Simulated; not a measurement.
Input and command of a calculation (plane waves; scalar-relativistic PAW potentials unless the input names others):

```yaml
crystal:
  lattice:
    - [0.0, 3.0079028723, 3.0079028723]
    - [3.0079028723, 0.0, 3.0079028723]
    - [3.0079028723, 3.0079028723, 0.0]
  atoms:
    - { symbol: Rb, position: [0.0, 0.0, 0.0] }
    - { symbol: Cl, position: [0.5, 0.5, 0.5] }
basis:
  ecutwfc: 420
kpoints:
  mp_grid: { grid: [8, 8, 8] }
hamiltonian:
  xc: lda
scf:
  occupations: { method: fixed }
  max_iter: 2
output:
  forces: true
  eigenvalues: true
  stress: true
relax:
  adjacent_minimum: "off"
  f_tol: 0.001
  max_steps: 60
  cell: { stress_tol: 0.02, p_target: 6.0 }
```

```bash
dft run input.yaml --threads 1 --pin off --max-ram 1228MiB --backend cpu --events-out ev --progress --plain --runs-dir out
```

Abridged log:
```
Basis set: ecut = 420 eV, 1067 PW (Γ)
Bands: 12, of which v1, the nominal top of the filled ones, is band 8 counted from 1 (7 counted from 0)
Symmetry: 48 space group operations
k-points: 29 of 512
SCF iter   1: F=—  HF=-4218.599857 eV  |F-HF|=—  |Δ(HF+E_count)|=         —  Δρ=6.54e-3  dr2=2.52e-2  ethr=1.77e-3  ⟨swp⟩=7.0  Hψ=4678  notcnv=0
SCF iter   2: F=—  HF=-4218.592954 eV  |F-HF|=—  |Δ(HF+E_count)|=   6.90e-3  Δρ=2.94e-3  dr2=2.40e-3  ethr=1.58e-4  ⟨swp⟩=4.6  Hψ=2453  notcnv=0
Error: did not converge after 2 iterations: dr2 = 2.40e-3 (threshold 1.00e-7), under the density mixer `msr1`, which `scf.mixing.algorithm: auto` chose by the deck's other keys (type `scf.mixing.algorithm: msr1` to keep it); at k-index 20, counted from 0 in this SCF's own list of k-points, the highest band that the last eigensolve's fill by count filled, 2.859447 eV, and the lowest that it left empty, 8.339558 eV, lay 5.480e0 eV apart, the closest at any k-point: where those lie closer than the levels still move from one iteration to the next, and no symmetry of the run holds them equal, such  ...
```

Question: Find the fault.

Answer: The fault is too few SCF iterations (scf.max_iter: not typed → 2, the first being the value of the sound run). Setting it back cures it. The run stopped without converging. A reference run from the same start on usual settings converged, and the end of its own relaxation has pressure 5.99 GPa, largest force 0.000 eV/Å, gap on the mesh 5.44 eV (its cell was held, or driven to that pressure on purpose).

Cost: of two timed runs behind this (inputs of 2 atoms; 1 unconverged or failed), the shorter lasted 0.9 s of wall time and the longer 2.8 s, on one thread (processor not recorded). The program was a development build.
